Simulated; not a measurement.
Li4HN:

```
N Li H
1.0
    -2.43825    2.43825    4.93845
     2.43825   -2.43825    4.93845
     2.43825    2.43825   -4.93845
N Li H
2 8 2
Direct
  0.00000 0.00000 0.00000
  0.75000 0.25000 0.50000
  0.78710 0.29870 0.89960
  0.63750 0.03710 0.98840
  0.39910 0.88750 0.10040
  0.04870 0.64910 0.01160
  0.96290 0.95130 0.60040
  0.11250 0.21290 0.51160
  0.35090 0.36250 0.39960
  0.70130 0.60090 0.48840
  0.50000 0.50000 0.00000
  0.25000 0.75000 0.50000
```

| Quantity | Value |
| --- | --- |
| Program | unnamed code |
| Task | relaxation of cell and atoms |
| Functional | RPBE |
| Potentials or basis | built-in PAW earlier set |
| Cutoff | 870 eV (not typed: the program's choice for these potentials) |
| k mesh | 8 × 8 × 8 |
| Occupations | methfessel-paxton, width 0.05 eV |
| Spin | collinear spin, antiferromagnetic start |
| Starting moments | [0.5, -0.5, 0.0, 0.0, 0.0, 0.0, 0.0, 0.0, 0.0, 0.0, 0.0, 0.0] μB |

At the start: volume 9.79 Å³/atom.

Problem. How do energy, volume and symmetry change on relaxing?

Solution. It ends after 7 steps and the volume is 10.09 Å³/atom (+3.1 %); space group I4_1/a (No. 88, to 0.05 Å); moment 0.00 μB per cell.

The path:
```tsv
step	energy change (eV)	largest force (eV/Å)	volume (Å³)
1	0.0000	0.1097	117.44
2	-0.0143	0.0838	119.10
3	-0.0232	0.0237	121.01
4	-0.0241	0.0125	121.37
5	-0.0245	0.0044	121.17
6	-0.0246	0.0008	121.04
7	-0.0249	0.0008	121.04
```

Final structure:
```yaml
crystal:
  lattice:
    - [-2.45820, 2.45820, 5.00766]
    - [2.45820, -2.45820, 5.00766]
    - [2.45820, 2.45820, -5.00766]
  atoms:
    - { symbol: N, position: [0.00000, 0.00000, 0.00000] }
    - { symbol: N, position: [0.75000, 0.25000, 0.50000] }
    - { symbol: Li, position: [0.77949, 0.29497, 0.89406] }
    - { symbol: Li, position: [0.63545, 0.02948, 0.98451] }
    - { symbol: Li, position: [0.40092, 0.88544, 0.10594] }
    - { symbol: Li, position: [0.04497, 0.65094, 0.01549] }
    - { symbol: Li, position: [0.97052, 0.95503, 0.60597] }
    - { symbol: Li, position: [0.11456, 0.22051, 0.51548] }
    - { symbol: Li, position: [0.34906, 0.36455, 0.39403] }
    - { symbol: Li, position: [0.70503, 0.59908, 0.48452] }
    - { symbol: H, position: [0.50000, 0.50000, 0.00000] }
    - { symbol: H, position: [0.25000, 0.75000, 0.50000] }
```

Caveat: the plane-wave basis is chosen anew once the cell has moved, so the energies of steps on either side of that aren't comparable; the PAW data sets come from PBE, with cores solved anew for the run's functional, which leaves a small shift of forces and pressure; the starting moments weren't kept.

Run time: the RPBE cell relaxation behind this (12 atoms in its input) took 4 min of wall time on 4 threads of Intel Xeon Platinum 8175M (Skylake/Cascade Lake), with a peak memory of 1.8 GiB. The command was `dft run input.yaml --threads 4 --pin off --max-ram 10240MiB --backend cpu --events-out ev --progress --plain --runs-dir out`. The host was shared, and the program was a development build.
